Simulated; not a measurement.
# BiAu (C2/m): convergence with k mesh

Aim: find how far k mesh must go before the results for BiAu settle, at PBE. This setting moves, with any that are tied to it; all else stays.

Program: an electronic-structure code. These are calculated values, not measurements. Logs are shortened: lines on timing, memory, paths and dates and some standing lists are left out, and cuts for length are marked.

**1. Starting point**

The structure is monoclinic, space group C2/m (No. 12). Conventional cell: a = 4.446 Å, b = 4.402 Å, c = 5.706 Å, α = 90.00°, β = 91.66°, γ = 90.00°. Bi (site symmetry 2/m) has 2 Au at 2.85 Å and 4 Bi at 3.13 Å as nearest neighbours. Around Au (site symmetry 2/m) lie 2 Bi at 2.85 Å and 4 Au at 3.13 Å.

The cell comes from a database or a generator and needn't be the stable form of this composition.

**2. With k mesh 3 × 3 × 2**

File input.yaml:

```yaml
crystal:
  lattice:
    - [2.2231616056, -2.200952, 0.0]
    - [2.2231616056, 2.200952, 0.0]
    - [-0.1656758554, 0.0, 5.703555962]
  atoms:
    - { symbol: Bi, position: [0.0, 0.0, 0.5] }
    - { symbol: Au, position: [0.0, 0.0, 0.0] }
hamiltonian:
  xc: pbe
  pseudopotentials: { kind: paw }
kpoints:
  mp_grid: { grid: [3, 3, 2] }
scf:
  occupations: { method: fermi_dirac, width: 0.1 }
output:
  forces: true
  stress: true
  eigenvalues: true
```

Potentials or basis: built-in PAW.

Started as:

```console
> dft run input.yaml --threads 2 --pin off --max-ram 5632MiB --backend cpu --events-out ev --progress --plain --runs-dir out
```

The log of the run:

```text
Warning: RAYON_NUM_THREADS=2 ignored (pool sized by the plan → 2); use --threads N
Engine: dft, aarch64-unknown-linux-gnu
Pseudopotentials: kind: paw
Pseudopotential: Bi, paw, valence charge 15, recommended cutoff 420 eV (normal), Bi.paw
Pseudopotential: Au, paw, valence charge 19, recommended cutoff 420 eV (normal), Au.paw
Functional definition: PBE
  parameter kappa = 0.804
  parameter beta = 0.06672455060314922
  exchange = pbe_x(kappa = kappa, mu = beta*pi^2/3)
  correlation = pbe_c(beta = beta)
Crystal: 2 atoms, lattice volume = 55.816 Å³
Basis set: ecut = 420 eV, 1081 PW (Γ), exchange–correlation on 48×48×80 points (8 copies of the dense FFT grid, shifted against one another)
Bands: 21, of which v1, the nominal top of the filled ones, is band 17 counted from 1 (16 counted from 0)
Symmetry: 4 space group operations
Space group: C2/m (ITA 12), of the structure as read, at distance tolerance 3.8e-5 Å
k-points: 8 of 18
Non-local potential: Bi, projectors of the file, l = 0: 2, l = 1: 2, l = 2: 2, l = 3: 2
Non-local potential: Au, projectors of the file, l = 0: 3, l = 1: 2, l = 2: 2, l = 3: 1
PAW form: soft (Blöchl's): semilocal exchange-correlation on the pseudo side does not see the compensation charge
PAW one-centre angular grid: Bi, 590 points (default); XC on 64 Gauss nodes
PAW one-centre angular grid: Au, 590 points (default); XC on 64 Gauss nodes
Initial density: superposition of atomic densities (neutral atoms: chi_scale 0, normalization atom), corrected by the library's trained network
Initial wavefunctions: pseudopotential atomic-orbital guess
Functional: x = pbe(κ = 0.804, μ = 0.2195149727645171), c = pbe(β = 0.06672455060314922)
SCF iter   1: F=—  HF=-25544.936479 eV  |F-HF|=—  |Δ(HF+E_count)|=         —  Δρ=6.64e-3  dr2=2.42e-2  ethr=1.77e-3  ⟨swp⟩=5.8  Hψ=710  notcnv=0
preconditioner: auto → LDOS  [metal: Δε(μ)=0.107 eV  Ē_g=15.712 eV  σ=0.100 eV  W_gap=0.26  n_scr=16 (ndim 8)  ℏωp=25.3 eV  f_vac=0.015  D(μ)=2.61/eV (n_scr^D=20)  β→1.0]
SCF iter   2: F=—  HF=-25544.932656 eV  |F-HF|=—  |Δ(HF+E_count)|=   3.82e-3  Δρ=1.85e-3  dr2=3.21e-3  ethr=7.12e-5  ⟨swp⟩=2.0  Hψ=291  notcnv=0  defer=1
preconditioner: auto → Kerker (q_TF=auto, 2.512 Å⁻¹)  [metal: Δε(μ)=0.117 eV  Ē_g=15.750 eV  σ=0.100 eV  W_gap=0.28  n_scr=16 (ndim 8)  ℏωp=25.3 eV  f_vac=0.010  D(μ)=2.60/eV (n_scr^D=20)  β→0.5]
SCF iter   3: F=—  HF=-25544.931948 eV  |F-HF|=—  |Δ(HF+E_count)|=   7.08e-4  Δρ=8.73e-4  dr2=9.73e-4  ethr=9.44e-6  ⟨swp⟩=2.2  Hψ=227  notcnv=0  defer=1
SCF iter   4: F=—  HF=-25544.931927 eV  |F-HF|=—  |Δ(HF+E_count)|=   2.10e-5  Δρ=3.35e-4  dr2=7.83e-5  ethr=2.86e-6  ⟨swp⟩=1.9  Hψ=186  notcnv=0  defer=1
SCF iter   5: F=—  HF=-25544.931984 eV  |F-HF|=—  |Δ(HF+E_count)|=   5.68e-5  Δρ=1.23e-4  dr2=9.79e-6  ethr=2.30e-7  ⟨swp⟩=2.2  Hψ=250  notcnv=0  defer=1
SCF iter   6: F=—  HF=-25544.931989 eV  |F-HF|=—  |Δ(HF+E_count)|=   5.30e-6  Δρ=2.84e-5  dr2=4.69e-7  ethr=2.88e-8  ⟨swp⟩=2.0  Hψ=227  notcnv=0  defer=1
SCF iter   7: F=-25544.931990 eV  HF=-25544.931990 eV  |F-HF|=2.49e-8  |Δ(HF+E_count)|=   3.53e-7  Δρ=6.89e-6  dr2=2.17e-8  ethr=2.94e-10  ⟨swp⟩=6.9  Hψ=760  notcnv=0
SCF 1 converged in 7 iterations: F = -25544.931990 eV  dr2 = 2.17e-8
SCF converged after 7 iterations
Free energy (F): -25544.931990 eV
Harris-Foulkes:  -25544.931990 eV  (|F-HF|=2.49e-8)
Internal energy: -25544.852190 eV  (E = F + TS)
E sigma→0 (E₀):  -25544.892090 eV
Entropy (-TS):   -0.079800 eV (-39.900 meV/atom)
Fermi energy:    11.017974 eV
--- Per-component energies (eV) ---
  E_band       = -438.157092
  E_kinetic    = 907.229150
  E_local      = -3959.950964  (includes V_loc(G=0)·N_el)
  E_nonlocal   = 634.463672
  E_hartree    = 1523.494592
  E_xc         = -378.437314
  E_vxc        = -418.210488  (∫ρ·V_xc dr)
  E_paw        = -20370.360609  (= ΣΔE_a)
  E_vpaw       = -648.680923  (= ΣTr[D̂ρ^β])
  E_aug_tail   = 0.000995  (compensation charges beyond the density's cutoff)
  E_ewald      = -3901.291711
  E_smearing   = -0.079800  (= −TS)
  E_closure    = -0.000000  (closes the sum)
  Σ components = -25544.931990   (vs F -25544.931990, Δ=0.00e0)
--- Forces (eV/Å), atoms counted from 1 ---
  atom   1  Bi     0.00000000     0.00000000     0.00000000
  atom   2  Au     0.00000000     0.00000000     0.00000000
  max |Σ_I F_I| component: 0.00e0 eV/Å
--- Stress (GPa, compression-positive) ---
        2.706907       0.000000       0.058014
        0.000000       1.623761       0.000000
        0.058013       0.000000       1.301665
  P = ⅓ Tr σ = 1.8774 GPa (18.774 kbar)
--- Band table (eV; the first three rows and the last of 8) ---
  k-point 0: bands = ["-92.9768", "-44.6001", "-44.3167", "-44.3129", "-11.2658", "-11.1265", "-10.8814", "-10.8791", "-10.8014", "-1.1681", "6.9914", "7.5759", "8.2885", "8.9173", "8.9254", "9.1212", "9.6380", "16.2886", "16.3299", "20.9475", "21.4885"]
  k-point 1: bands = ["-92.9768", "-44.6003", "-44.3167", "-44.3129", "-11.2658", "-11.1128", "-10.8805", "-10.8782", "-10.8014", "-0.9526", "5.4222", "7.2079", "7.5741", "8.8444", "8.8540", "9.6375", "15.1265", "15.6124", "16.7246", "16.7697", "20.7668"]
  k-point 2: bands = ["-92.9760", "-44.5977", "-44.3459", "-44.3125", "-11.1688", "-10.9856", "-10.9158", "-10.8912", "-10.8712", "0.2494", "7.5676", "7.9182", "8.3427", "8.9941", "9.1336", "9.5538", "9.9789", "10.4295", "17.0643", "17.8862", "18.9423"]
  k-point 7: bands = ["-92.9752", "-44.5955", "-44.3451", "-44.3417", "-11.0024", "-10.9743", "-10.9708", "-10.9370", "-10.8107", "1.9404", "7.0733", "7.9253", "7.9838", "8.1978", "9.2480", "10.3378", "11.0557", "11.1387", "16.8324", "16.9374", "18.3219"]
```

Run time: 0.5 s. Hardware: 2 threads of Arm Neoverse V2, shared host; peak memory 0.29 GiB.

What came out:

```yaml
Free_energy: -25544.9320 eV
Pressure: 1.9 GPa
Band_gap_on_the_k_mesh: none (metal or under the smearing width)
```

**3. With k mesh 4 × 4 × 3**

input.yaml: that of step 2 with these lines changed.

```diff
@@ -12,3 +12,3 @@
 kpoints:
-  mp_grid: { grid: [3, 3, 2] }
+  mp_grid: { grid: [4, 4, 3] }
 scf:
```

Potentials or basis: built-in PAW.

Started as:

```console
> dft run input.yaml --threads 2 --pin off --max-ram 5632MiB --backend cpu --events-out ev --progress --plain --runs-dir out
```

It took 0.69 s on 2 threads of Arm Neoverse V2, shared host; peak memory 0.3 GiB.

What came out:

| Quantity | Value |
| --- | --- |
| Free energy | -25545.0556 eV |
| Pressure | 1.6 GPa |
| Band gap on the k mesh | none (metal or under the smearing width) |

**4. With k mesh 5 × 5 × 3**

input.yaml: that of step 3 with these lines changed.

```diff
@@ -12,3 +12,3 @@
 kpoints:
-  mp_grid: { grid: [4, 4, 3] }
+  mp_grid: { grid: [5, 5, 3] }
 scf:
```

Started as:

```console
> dft run input.yaml --threads 2 --pin off --max-ram 5632MiB --backend cpu --events-out ev --progress --plain --runs-dir out
```

It took 0.87 s on 2 threads of Arm Neoverse V2, shared host; peak memory 0.32 GiB.

Results:

```
Free energy            : -25545.5130 eV
Pressure               : -0.4 GPa
Band gap on the k mesh : none (metal or under the smearing width)
```

**5. With k mesh 6 × 6 × 4**

input.yaml: that of step 4 with these lines changed.

```diff
@@ -12,3 +12,3 @@
 kpoints:
-  mp_grid: { grid: [5, 5, 3] }
+  mp_grid: { grid: [6, 6, 4] }
 scf:
```

Started as:

```console
> dft run input.yaml --threads 2 --pin off --max-ram 5632MiB --backend cpu --events-out ev --progress --plain --runs-dir out
```

Wall time 1.3 s (2 threads of Arm Neoverse V2, shared host); peak memory 0.35 GiB.

What came out:

```yaml
Free_energy: -25545.5604 eV
Pressure: 0.5 GPa
Band_gap_on_the_k_mesh: none (metal or under the smearing width)
```

**6. With k mesh 8 × 8 × 4**

input.yaml: that of step 5 with these lines changed.

```diff
@@ -12,3 +12,3 @@
 kpoints:
-  mp_grid: { grid: [6, 6, 4] }
+  mp_grid: { grid: [8, 8, 4] }
 scf:
```

Potentials or basis: built-in PAW.

Started as:

```console
> dft run input.yaml --threads 2 --pin off --max-ram 5632MiB --backend cpu --events-out ev --progress --plain --runs-dir out
```

It took 2.1 s on 2 threads of Arm Neoverse V2, shared host; peak memory 0.37 GiB.

Results (log left out):

| Item | Value |
| --- | --- |
| Free energy | -25545.4596 eV |
| Pressure | 0.3 GPa |
| Band gap on the k mesh | none (metal or under the smearing width) |

**7. With k mesh 10 × 10 × 6**

input.yaml: that of step 6 with these lines changed.

```diff
@@ -12,3 +12,3 @@
 kpoints:
-  mp_grid: { grid: [8, 8, 4] }
+  mp_grid: { grid: [10, 10, 6] }
 scf:
```

Started as:

```console
> dft run input.yaml --threads 2 --pin off --max-ram 5632MiB --backend cpu --events-out ev --progress --plain --runs-dir out
```

It took 4.2 s on 2 threads of Arm Neoverse V2, shared host; peak memory 0.44 GiB.

It converged, with:

```yaml
Free_energy: -25545.4745 eV
Pressure: 0.2 GPa
Band_gap_on_the_k_mesh: none (metal or under the smearing width)
```

**8. With k mesh 12 × 12 × 7**

input.yaml: that of step 7 with these lines changed.

```diff
@@ -12,3 +12,3 @@
 kpoints:
-  mp_grid: { grid: [10, 10, 6] }
+  mp_grid: { grid: [12, 12, 7] }
 scf:
```

Started as:

```console
> dft run input.yaml --threads 2 --pin off --max-ram 5632MiB --backend cpu --events-out ev --progress --plain --runs-dir out
```

Run time: 6.6 s. Hardware: 2 threads of Arm Neoverse V2, shared host; peak memory 0.51 GiB.

The run converged. Its results:

```
Free energy            : -25545.4680 eV
Pressure               : 0.3 GPa
Band gap on the k mesh : none (metal or under the smearing width)
```

**9. With k mesh 14 × 14 × 8**

input.yaml: that of step 8 with these lines changed.

```diff
@@ -12,3 +12,3 @@
 kpoints:
-  mp_grid: { grid: [12, 12, 7] }
+  mp_grid: { grid: [14, 14, 8] }
 scf:
```

Potentials or basis: built-in PAW.

Started as:

```console
> dft run input.yaml --threads 2 --pin off --max-ram 5632MiB --backend cpu --events-out ev --progress --plain --runs-dir out
```

Wall time 10 s (2 threads of Arm Neoverse V2, shared host); peak memory 0.62 GiB.

Results (log left out):

```
Free energy            : -25545.4728 eV
Pressure               : 0.2 GPa
Band gap on the k mesh : none (metal or under the smearing width)
```

**10. Summary**

```
     k mesh  energy less the tightest run, at zero smearing (meV/atom)  pressure (GPa)  SCF cycles  CPU time (s)  peak memory (GiB)
  3 × 3 × 2                                                     283.19            1.88           7          0.88               0.29
  4 × 4 × 3                                                     214.49            1.59           6           1.2                0.3
  5 × 5 × 3                                                     -14.64           -0.44           7           1.6               0.32
  6 × 6 × 4                                                     -45.97            0.55           6           2.5               0.35
  8 × 8 × 4                                                       6.89            0.28           6             4               0.37
10 × 10 × 6                                                      -0.77            0.17           6           8.3               0.44
12 × 12 × 7                                                       3.12            0.29           6            13               0.51
14 × 14 × 8                                                       0.00            0.18           6            20               0.62
```

Not settled before the last step: the energy (to 1 meV/atom), the pressure (to 0.1 GPa). Meshes of other sizes hit other points, so gaps and Fermi surfaces needn't settle smoothly. The tightest run that finished is the yardstick and may itself not be fully converged.

Caveats: spin-orbit coupling is left out, which moves the levels of the heavy elements.
